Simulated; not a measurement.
**Si2Ni: the effect of functional**

Crystal: Si2Ni.

```
CELL_PARAMETERS angstrom
0.00000 2.70300 2.70300
2.70300 0.00000 2.70300
2.70300 2.70300 0.00000
ATOMIC_POSITIONS crystal
Ni 0.00000 0.00000 0.00000
Si 0.75000 0.75000 0.75000
Si 0.25000 0.25000 0.25000
```

Alike in all runs:

```yaml
Program: an electronic-structure code
Task: band structure
Potentials_or_basis: all-electron LAPW, scalar-relativistic
Cutoff: 269 eV (chosen from the basis error)
Basis_error_allowed: 0.002 eV/atom
k_mesh: 9 × 9 × 9
Occupations: fermi-dirac, width 0.05 eV
Spin: collinear spin, ferromagnetic start
Starting_moments: "[1.0, 0.0, 0.0] μB"
```

```tsv
functional	pressure (GPa)
PBEsol	-0.9
LDA	-4.3
r2SCAN	-1.5
PBE	?
```

Q: What does the run with functional PBE give?

A: Pressure 3.8 GPa.

Caveats: the starting moments weren't kept.

Time and hardware: 4 timed runs behind this (inputs of 3 atoms) took 9.7 to 17 s of wall time each, on 4 threads of Arm Neoverse V2. The hosts were shared with other jobs. The program was a development build.
